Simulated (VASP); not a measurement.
# GaP (P6_3mc) in VASP: notebook

One crystal, GaP, is run at these levels: B3LYP5, PBEsol; tasks: single point.

Everything below comes from runs of VASP 6.6.1. Logs are shortened: lines on timing, memory, paths and dates and some standing lists are left out, and cuts for length are marked.

### Step 1. The crystal as given

Symmetry: P6_3mc, No. 186, hexagonal system. The conventional cell has a = 3.910 Å, b = 3.910 Å, c = 6.413 Å, α = 90.00°, β = 90.00°, γ = 120.00°. Ga (site symmetry 3m) has 4 P at 2.40 Å as nearest neighbours. Around P (site symmetry 3m) lie 4 Ga at 2.40 Å.

Measurements of this composition are mostly on another form, of space group No. 216.

### Step 2. Single point, B3LYP5

Input file POSCAR:

```
GaP
1.0
    3.9102627806      0.0000000000      0.0000000000
   -1.9551313903      3.3863869035      0.0000000000
    0.0000000000      0.0000000000      6.4126422438
Ga P
2 2
Direct
    0.3333333333      0.6666666667     -0.0001990447
    0.6666666667      0.3333333333      0.4998009553
    0.3333333333      0.6666666667      0.3741990447
    0.6666666667      0.3333333333      0.8741990447
```

Input file INCAR.step1:

```
SYSTEM = GaP
PREC = Accurate ; ENCUT = 520
EDIFF = 1E-5 ; ISMEAR = -1
SIGMA = 0.05 ; LREAL = .FALSE.
LASPH = .TRUE. ; NELM = 60
ALGO = Normal ; ISIF = 2
LWAVE = .TRUE. ; LCHARG = .FALSE.
GGA = PE ; NBANDS = 26
```

Input file INCAR.step2:

```
SYSTEM = GaP
PREC = Accurate ; ENCUT = 520
EDIFF = 1E-6 ; ISMEAR = -1
SIGMA = 0.05 ; LREAL = .FALSE.
LASPH = .TRUE. ; NELM = 60
ALGO = Normal ; ISIF = 2
LWAVE = .FALSE. ; LCHARG = .FALSE.
GGA = B5 ; LHFCALC = .TRUE.
AEXX = 0.2 ; AGGAX = 0.72
AGGAC = 0.81 ; ALDAC = 0.19
PRECFOCK = Normal ; HFRCUT = -1
ISTART = 1 ; NBANDS = 26
```

Input file KPOINTS:

```
Automatic mesh
0
G
  4 4 2
  0 0 0
```

Potentials or basis: VASP PAW PBE potentials, release 64 (Ga_d, P).

Started as:

```
cat potpaw_PBE.64/Ga_d/POTCAR potpaw_PBE.64/P/POTCAR > POTCAR
cp INCAR.step1 INCAR
mpirun -np 1 vasp_std > vasp.out
cp INCAR.step2 INCAR
mpirun -np 1 vasp_std > vasp.out
```

OUTCAR:

```text
SYSTEM = GaP
   PREC = Accurate
   ENCUT = 520
   EDIFF = 1E-6
   ISMEAR = -1
   LREAL = .FALSE.
   LASPH = .TRUE.
   NELM = 60
   ISIF = 2
   GGA = B5
   LHFCALC = .TRUE.
   AEXX = 0.2
   PRECFOCK = Normal
   ISTART = 1

 ion  position               nearest neighbor table
   1  0.333  0.667  1.000-   4 2.40   4 2.40   4 2.40   3 2.40
   2  0.667  0.333  0.500-   3 2.40   3 2.40   3 2.40   4 2.40
   3  0.333  0.667  0.374-   2 2.40   2 2.40   2 2.40   1 2.40
   4  0.667  0.333  0.874-   1 2.40   1 2.40   1 2.40   2 2.40

  LATTYP: Found a hexagonal cell.
 ALAT       =     3.9102627806
 C/A-ratio  =     1.6399517382

  Lattice vectors:

 A1 = (   3.9102627806,   0.0000000000,   0.0000000000)
 A2 = (  -1.9551313903,   3.3863869035,   0.0000000000)
 A3 = (   0.0000000000,   0.0000000000,   6.4126422438)

Analysis of symmetry for initial positions (statically):
=====================================================================
 Subroutine PRICEL returns:
 Original cell was already a primitive cell.

 Routine SETGRP: Setting up the symmetry group for a
 hexagonal supercell.

 Subroutine GETGRP returns: Found 12 space group operations
 (whereof  6 operations were pure point group operations)
 out of a pool of 24 trial point group operations.

The static configuration has the point symmetry C_3v.
 The point group associated with its full space group is C_6v.

Analysis of symmetry for dynamics (positions and initial velocities):
=====================================================================
 Subroutine PRICEL returns:
 Original cell was already a primitive cell.

 Routine SETGRP: Setting up the symmetry group for a
 hexagonal supercell.

 Subroutine GETGRP returns: Found 12 space group operations
 (whereof  6 operations were pure point group operations)
 out of a pool of 24 trial point group operations.

The dynamic configuration has the point symmetry C_3v.
 The point group associated with its full space group is C_6v.

 Subroutine INISYM returns: Found 12 space group operations
 (whereof  6 operations are pure point group operations),
 and found     1 'primitive' translations

----------------------------------------------------------------------------------------

                                     Primitive cell

  volume of cell :      84.9140

  direct lattice vectors                    reciprocal lattice vectors
     3.910262781  0.000000000  0.000000000     0.255737288  0.147649992  0.000000000
[... 81 lines left out ...]
   POTIM  = 0.5000    time-step for ionic-motion
   TEBEG  =    0.0;   TEEND  =   0.0 temperature during run
   PSTRESS=    0.0 pullay stress
   NELECT =      36.0000    total number of electrons
   NUPDOWN=      -1.0000    fix difference up-down
   EMIN   =  10.00;   EMAX   =-10.00  energy-range for DOS
   EFERMI =   0.00;   METHOD = LEGACY
   ISMEAR =    -1;   SIGMA  =   0.05  broadening in eV -4-tet -1-fermi 0-gaus
   EFERMI_NEDOS =   21; number of points for ismear=-14 and -15
   IALGO  =     38    algorithm
   IMIX   =      1    mixing-type and parameters
     AMIX     =   0.40;   BMIX     =  1.00
     AMIX_MAG =   1.60;   BMIX_MAG =  1.00
  volume/ion in A,a.u.               =      21.23       143.26
  Fermi-wavevector in a.u.,A,eV,Ry     =   1.229842  2.324063 20.578950  1.512510
  Thomas-Fermi vector in A             =   2.364713
   LORBIT       =      0    0 simple, 1 ext, 2 COOP (PROOUT), +10 PAW based schemes
   GGA     = B5    functional components
   LHFCALC =     T    Hartree Fock is set to
   PRECFOCK=normal    Normal, Fast or Accurate (Low or Medium for compatibility)
   ENCUT4O =  -1.0   cutoff for four orbital integrals eV
   NKREDX  =     1    reduce k-point grid by
   NKREDY  =     1    reduce k-point grid by
   NKREDZ  =     1    reduce k-point grid by
   AEXX    =    0.2000 exact exchange contribution
   HFSCREEN=    0.0000 screening length (either q_TF or 0.3 A-1)
   HFSCREENC=   0.0000 screening length for correlation (either q_TF or 0.3 A-1)
   ENCUTFOCK=  -1.0 apply spherical cutoff to Coloumb kernel
   IVDW    =     0    specifies the selected vdW correction
   LEPSILON=     F    determine dielectric tensor
   LRPA    =     F    only Hartree local field effects (RPA)
 non-spin polarized calculation
  energy-cutoff  :      520.00
  volume of cell :       84.91
 maximum number of plane-waves:      2316
 NGX is ok and might be reduce to    30
  NGX = 24; NGY = 24; NGZ = 36

 number of electron      36.0000018 magnetization

 Free energy of the ion-electron system (eV)
  ---------------------------------------------------
  ext. energy  EPLUGINS =         0.00000000
  ---------------------------------------------------
  free energy    TOTEN  =       -19.80989034 eV

  energy without entropy =      -19.80989034  energy(sigma->0) =      -19.80989034

 E-fermi :   5.0009     XC(G=0):  -7.5479

 val. band max:        3.9462228763   @ k =   0.0000   0.0000   0.0000
 cond. band min:       6.3580028979   @ k =   0.0000   0.0000   0.0000
 fundamental gap:      2.4117800216
 Fermi energy:         5.0008629749

 k-point     1 :       0.0000    0.0000    0.0000
  band No.  band energies     occupation
      1     -12.8235      2.00000
      2     -12.7722      2.00000
      3     -12.7645      2.00000
      4     -12.7645      2.00000
      5     -12.7523      2.00000
      6     -12.7523      2.00000
[... 221 lines left out ...]
     25      11.8848      0.00000
     26      11.8848      0.00000

------------------------ aborting loop because EDIFF is reached ----------------------------------------

  FORCE on cell =-STRESS in cart. coord.  units (eV):
  Direction    XX          YY          ZZ          XY          YZ          ZX
  --------------------------------------------------------------------------------------
  -------------------------------------------------------------------------------------
  Total       -0.0219575     -0.0219575     -0.1610637      0.0000000      0.0000000      0.0000000
  in kB       -0.4142984     -0.4142984     -3.0389859      0.0000000      0.0000000      0.0000000
  external PRESSURE =      -1.2891942 kB  Pullay stress =       0.0000000 kB

 VOLUME and BASIS-vectors are now :
 -----------------------------------------------------------------------------
  energy-cutoff  :      520.00
  volume of cell :       84.91
      direct lattice vectors                 reciprocal lattice vectors
     3.910262781  0.000000000  0.000000000     0.255737288  0.147649992  0.000000000
    -1.955131390  3.386386904  0.000000000     0.000000000  0.295299984  0.000000000
     0.000000000  0.000000000  6.412642244     0.000000000  0.000000000  0.155941960

 POSITION                                       TOTAL-FORCE (eV/Angst)
 -----------------------------------------------------------------------------------
     -0.00000      2.25759      6.41137         0.000000     -0.000000     -0.008462
      1.95513      1.12880      3.20504        -0.000000      0.000000     -0.008462
     -0.00000      2.25759      2.39960         0.000000     -0.000000      0.008462
      1.95513      1.12880      5.60593         0.000000     -0.000000      0.008462
 -----------------------------------------------------------------------------------
    total drift:                               -0.000008      0.000000      0.000071

  FREE ENERGIE OF THE ION-ELECTRON SYSTEM (eV)
  ---------------------------------------------------
  free  energy   TOTEN  =       -19.8098903377 eV

  energy  without entropy=      -19.8098903376  energy(sigma->0) =      -19.80989034
```

OSZICAR.step1:

```text
N       E                     dE             d eps       ncg     rms          rms(c)
DAV:   1     0.245551736893E+03    0.24555E+03   -0.17021E+04   418   0.202E+03
DAV:   2     0.118143156850E+02   -0.23374E+03   -0.22484E+03   432   0.437E+02
DAV:   3    -0.174776368019E+02   -0.29292E+02   -0.28705E+02   496   0.124E+02
DAV:   4    -0.186000445468E+02   -0.11224E+01   -0.11182E+01   488   0.236E+01
DAV:   5    -0.186272938673E+02   -0.27249E-01   -0.27221E-01   550   0.353E+00    0.576E+00
DAV:   6    -0.181270779967E+02    0.50022E+00   -0.91377E-01   584   0.124E+01    0.349E+00
DAV:   7    -0.180814535146E+02    0.45624E-01   -0.38486E-01   480   0.301E+00    0.151E+00
DAV:   8    -0.180837112593E+02   -0.22577E-02   -0.70100E-02   526   0.324E+00    0.169E-01
DAV:   9    -0.180826903313E+02    0.10209E-02   -0.11136E-02   534   0.179E+00    0.617E-02
DAV:  10    -0.180830256854E+02   -0.33535E-03   -0.13016E-03   496   0.298E-01    0.311E-02
DAV:  11    -0.180831882102E+02   -0.16252E-03   -0.25998E-04   454   0.925E-02    0.259E-02
DAV:  12    -0.180831917456E+02   -0.35354E-05   -0.12279E-05   432   0.441E-02
   1 F= -.18083192E+02 E0= -.18083191E+02  d E =-.847450E-06
```

Wall time 29 min (1 thread of Intel Xeon Platinum 8488C (Sapphire Rapids), shared host); peak memory 0.21 GiB.

Results:

* Free energy: -19.8099 eV
* Pressure: -0.1 GPa
* Largest force: 0.008 eV/Å
* Band gap on the k mesh: 2.41 eV, direct

Forces in eV/Å, atoms in the order of the input:
```
Ga   0.000  0.000 -0.008
Ga   0.000  0.000 -0.008
P    0.000  0.000  0.008
P    0.000  0.000  0.008
```

Caveat: the k mesh is coarse (spacing up to 0.49 Å⁻¹), so the values aren't converged, least of all with exact exchange; the PAW data sets were made with another functional, which shifts forces and pressure a little.

### Step 3. Single point, PBEsol

This run uses another cell than the first one, of 19.83 Å³/atom, 0.934 times its volume.

Input file INCAR:

```
SYSTEM = GaP
PREC = Accurate ; ENCUT = 520
EDIFF = 1E-6 ; ISMEAR = -1
SIGMA = 0.05 ; LREAL = .False.
LASPH = .True. ; NELM = 60
ALGO = Normal ; ISIF = 2
LWAVE = .False. ; LCHARG = .False.
GGA = PS ; NBANDS = 26
```

Input file KPOINTS:

```
Automatic mesh
0
Gamma
  8 8 4
  0 0 0
```

Input file POSCAR:

```
GaP
1.0
    3.8159347595      0.0000000000      0.0000000000
   -1.9079673797      3.3046964409      0.0000000000
    0.0000000000      0.0000000000      6.2904285451
Ga P
2 2
Direct
    0.3333333333      0.6666666667      0.0000544900
    0.6666666667      0.3333333333      0.5000544900
    0.3333333333      0.6666666667      0.3739455100
    0.6666666667      0.3333333333      0.8739455100
```

Potentials or basis: VASP PAW PBE potentials, release 64 (Ga_d, P).

Started as:

```
cat potpaw_PBE.64/Ga_d/POTCAR potpaw_PBE.64/P/POTCAR > POTCAR
mpirun -np 1 vasp_std > vasp.out
```

Wall time 34 s (1 thread of Intel Xeon 6975P-C (Granite Rapids), shared host); peak memory 0.2 GiB.

It converged, with:

* Free energy: -19.8082 eV
* Pressure: 1.1 GPa
* Largest force: 0.004 eV/Å
* Band gap on the k mesh: 1.33 eV, direct

Forces on the atoms (eV/Å):
```
Ga   0.000  0.000  0.004
Ga   0.000  0.000  0.004
P    0.000  0.000 -0.004
P    0.000  0.000 -0.004
```

Levels at points of the mesh, in eV from the valence-band top:
```
           k point  band 14  band 15  band 16  band 17  band 18  band 19  band 20  band 21  band 22  band 23
(0.00, 0.00, 0.00)    -1.29    -1.29    -0.19     0.00     0.00     1.33     1.93     3.57     3.57     3.96
(0.50, 0.00, 0.00)    -5.79    -4.37    -2.86    -2.60    -1.26     1.38     2.85     3.70     4.55     5.82
(0.00, 0.00, 0.50)    -4.11    -0.73    -0.73    -0.73    -0.73     2.12     2.12     4.35     4.35     4.35
(0.50, 0.00, 0.50)    -6.88    -2.26    -2.26    -2.19    -2.19     1.59     1.59     2.91     2.91     6.93
```

Caveat: the PAW data sets were made with another functional, which shifts forces and pressure a little. A hybrid or GW would open this gap; PBEsol tends to underestimate it.

### Step 4. Single point, PBEsol

This run uses another cell than the first one, of 20.24 Å³/atom, 0.953 times its volume.

Input file INCAR:

```
ALGO = Normal
EDIFF = 1E-6
ENCUT = 520
GGA = PS
ISIF = 2
ISMEAR = -1
LASPH = T
LCHARG = T
LELF = T
LREAL = F
LVHAR = T
LWAVE = F
NBANDS = 26
NELM = 100
PREC = Accurate
SIGMA = 0.05
```

Input file KPOINTS:

```
k-points
0
Gamma
  8 8 4
```

Input file POSCAR:

```
GaP
1.0
    3.8417188846      0.0000000000      0.0000000000
   -1.9208594423      3.3270261483      0.0000000000
    0.0000000000      0.0000000000      6.3329327300
Ga P
2 2
Direct
    0.3333333333      0.6666666667      0.0000544900
    0.6666666667      0.3333333333      0.5000544900
    0.3333333333      0.6666666667      0.3739455100
    0.6666666667      0.3333333333      0.8739455100
```

Started as:

```
cat potpaw_PBE.64/Ga_d/POTCAR potpaw_PBE.64/P/POTCAR > POTCAR
mpirun -np 1 vasp_std > vasp.out
```

Wall time 38 s (1 thread of Intel Xeon 6975P-C (Granite Rapids), shared host); peak memory 0.21 GiB.

The run converged. Its results:

```
Free energy            : -19.8105 eV
Pressure               : -0.7 GPa
Band gap on the k mesh : 1.28 eV, direct
```

Forces in eV/Å, atoms in the order of the input:
```
Ga   0.000  0.000 -0.003
Ga   0.000  0.000 -0.003
P    0.000  0.000  0.003
P    0.000  0.000  0.003
```

Levels at points of the mesh, in eV from the valence-band top:
| k point | band 15 | band 16 | band 17 | band 18 | band 19 | band 20 | band 21 | band 22 |
| --- | --- | --- | --- | --- | --- | --- | --- | --- |
| (0.00, 0.00, 0.00) | -1.26 | -0.19 | 0.00 | 0.00 | 1.28 | 1.77 | 3.58 | 3.58 |
| (0.50, 0.00, 0.00) | -4.26 | -2.78 | -2.52 | -1.22 | 1.41 | 2.80 | 3.70 | 4.56 |
| (0.00, 0.00, 0.50) | -0.71 | -0.71 | -0.71 | -0.71 | 2.06 | 2.06 | 4.36 | 4.36 |
| (0.50, 0.00, 0.50) | -2.21 | -2.21 | -2.13 | -2.13 | 1.58 | 1.58 | 2.93 | 2.93 |

Caveat: the PAW data sets were made with another functional, which shifts forces and pressure a little. A k mesh can miss the band edges.

### Step 5. The runs side by side

```tsv
level	cell	k mesh	exchange at q = 0	grid for exact exchange (PRECFOCK)	mesh quality	gap on the mesh (eV)	pressure (GPa)
B3LYP5	P6_3mc, 21.23 Å³/atom	4 × 4 × 2	truncated	Normal	coarse	2.41	-0.1
PBEsol	P6_3mc, 19.83 Å³/atom	8 × 8 × 4	-	-	not flagged	1.33	1.1
PBEsol	P6_3mc, 20.24 Å³/atom	8 × 8 × 4	-	-	not flagged	1.28	-0.7
```

Alike in all rows: task single point; potentials or basis VASP PAW PBE potentials, release 64 (Ga_d, P); no spin polarisation; cutoff (eV) 520; smearing fermi-dirac 0.05 eV.

Caveats: some runs use coarse meshes; the PAW data sets were made with another functional, which shifts forces and pressure a little.

Absolute energies hang on the potentials; compare differences alone.
